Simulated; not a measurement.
# Guessed and relaxed cells of SbS

The cell of SbS is invented: random cell by space group and Wyckoff sites (I4/mmm, No. 139). Lengths were set from tabulated atomic sizes, so they are only a guess.

start.cif

```cif
data_structure
_symmetry_space_group_name_H-M 'I4/mmm'
_symmetry_Int_Tables_number 139
_cell_length_a 5.2762
_cell_length_b 5.2762
_cell_length_c 4.6176
_cell_angle_alpha 90.000
_cell_angle_beta 90.000
_cell_angle_gamma 90.000
_cell_volume 128.55
loop_
_atom_site_label
_atom_site_type_symbol
_atom_site_symmetry_multiplicity
_atom_site_Wyckoff_symbol
_atom_site_fract_x
_atom_site_fract_y
_atom_site_fract_z
_atom_site_occupancy
Sb1 Sb 2 a 0.00000 0.00000 0.00000 1
S1 S 2 b 0.00000 0.00000 0.50000 1
```

Theory: DFT PBE, scalar-relativistic, plane waves, PAW. Cutoff 420 eV, Gaussian smearing, Γ-centred meshes. Cell and atoms relax first on a coarse mesh and then on a finer one. In between, the cell is made exact in the group found at 0.06 Å. In metals the finer mesh still leaves noise of several meV/atom or more. The steps can't lower the symmetry of their start. No spin polarisation.

end.cif

```cif
data_structure
_symmetry_space_group_name_H-M 'Fm-3m'
_symmetry_Int_Tables_number 225
_cell_length_a 5.7850
_cell_length_b 5.7850
_cell_length_c 5.7850
_cell_angle_alpha 90.000
_cell_angle_beta 90.000
_cell_angle_gamma 90.000
_cell_volume 193.60
loop_
_atom_site_label
_atom_site_type_symbol
_atom_site_symmetry_multiplicity
_atom_site_Wyckoff_symbol
_atom_site_fract_x
_atom_site_fract_y
_atom_site_fract_z
_atom_site_occupancy
Sb1 Sb 4 a 0.00000 0.00000 0.00000 1
S1 S 4 b 0.50000 0.00000 0.00000 1
```

The symmetry goes from I4/mmm (No. 139) to Fm-3m (No. 225). The end has the rock salt type. The volume per atom shrinks by 24.7 %, from 32.1 to 24.2 Å³. The shortest distance goes from 2.31 Å (Sb–S) to 2.89 Å (Sb–S). The energy falls by about 0.73 eV/atom (the start's value is from the coarse mesh). The end is written in a standard setting, so origin, axes and order of atoms can differ from the start's.

| Item | Value |
| --- | --- |
| Volume per atom | 24.20 Å³ |
| Density | 5.28 g/cm³ |
| Formation energy | +0.08 eV/atom |
| Gap on the 20×20×20 mesh of the 2-atom cell | 0 eV (a metal) |

Formation energies are uncorrected and refer to the elements' standard structures at the same level. It can't be a ground state, since the elements alone are lower.

The last run used Gaussian smearing of 0.10 eV. Spin–orbit coupling, which can matter for Sb, is left out. An odd number of electrons in the primitive cell allows no gap without spin; a larger cell or a magnetic state could open one. The cell is a metal run without spin; a magnetic state may lie lower. The reference form of S is held partly by dispersion forces, which this level lacks. A structure relaxed within its symmetry needn't be a true minimum. In all, the 3 runs took 3 min on 1 thread of AMD EPYC (Zen 3) (shared host). Another cell of SbS relaxed alike, in P-1 (a Materials Project cell), lies 131 meV/atom lower, so this cell isn't the stable form at this level.
